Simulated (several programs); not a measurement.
## Many methods on one cell: MgO₂H₂ (P-3m1)

A 5-atom cell of MgO₂H₂ (P-3m1) from a materials database, relaxed with r2SCAN+rVV10 in the unnamed code, was computed with several methods. The symmetry is P-3m1 (No. 164, trigonal); conventional cell a = 3.134 Å, c = 4.613 Å, 7.85 Å³ an atom. Mg is surrounded by 6 O at 2.09 Å; H is surrounded by 1 O at 0.96 Å; O is surrounded by 1 H at 0.96 Å and 3 Mg at 2.09 Å. (Simulation; spin polarisation is off.)

```cif
data_structure
_symmetry_space_group_name_H-M 'P-3m1'
_symmetry_Int_Tables_number 164
_cell_length_a 3.1337
_cell_length_b 3.1337
_cell_length_c 4.6125
_cell_angle_alpha 90.000
_cell_angle_beta 90.000
_cell_angle_gamma 120.000
_cell_volume 39.23
loop_
_atom_site_label
_atom_site_type_symbol
_atom_site_symmetry_multiplicity
_atom_site_Wyckoff_symbol
_atom_site_fract_x
_atom_site_fract_y
_atom_site_fract_z
_atom_site_occupancy
Mg1 Mg 1 a 0.00000 0.00000 0.00000 1
H1 H 2 d 0.33333 0.66667 0.56674 1
O1 O 2 d 0.33333 0.66667 0.77512 1
```

Gaps and times are for a single point on this cell; volume and bulk modulus come from each method's own relaxation or energy curve at fixed shape, which is too stiff where a cell has free coordinates or axes. Times are rough, from shared hosts (Arm Neoverse V1; Arm Neoverse V2), and each method has its own mesh and cell size. A double dagger marks a value from a curve with shape and coordinates held. Gaps from k meshes are read at a limited set of points (mesh, symmetry points, PBE's band edges), so each method's own least gap may be somewhat smaller. Minimal bases can be far off for gaps. Times of the plane-wave rungs are withheld (a dash), since they come from other jobs, hosts and meshes; the meshes of hybrids and Hartree-Fock don't converge their gaps to the digits shown. Curves at held shape can't give the bulk modulus of a layered or molecular crystal, so none is listed. GLLB-SC's gap includes the derivative discontinuity. d marks a direct gap, i an indirect one (no mark: not told apart), a dash a value that wasn't computed or didn't pass its checks.

```csv
method,kind,gap (eV),own volume (Å³/atom),bulk modulus (GPa),atoms computed,processor time
PBE-D3(BJ),semilocal,–,7.97,–,5,–
r2SCAN+rVV10,semilocal,–,7.85,–,5,–
PBE-D4,semilocal,–,8.12,–,5,–
"light PBE (260 eV, its own mesh)",light plane-wave,4.39 d,–,–,5,1.2 s
LDA,semilocal,4.34 d,–,–,5,–
PBE,semilocal,4.60 d,–,–,5,–
PBE/SZV (CP2K),small basis,3.88 d,–,–,5,–
r2SCAN,semilocal,5.32 d,–,–,5,–
GLLB-SC (GPAW),model potential,8.18,–,–,5,–
PBE/DZVP (CP2K),small basis,4.61 d,–,–,5,–
PBE0,hybrid,7.19 d,–,–,5,–
HSE06,hybrid,6.45 d,–,–,5,–
r2SCAN0,hybrid,7.65 d,–,–,5,–
DDH-PBE0,hybrid,8.54 d,–,–,5,–
```

Against HSE06 (6.45 eV) the nearest gap at the points sampled is that of PBE0 (+0.74 eV) and the farthest that of PBE/SZV (CP2K) (-2.57 eV). HSE06 is only a yardstick of convenience: for gaps this wide it usually falls short of measured ones, so a larger value can be the better one.
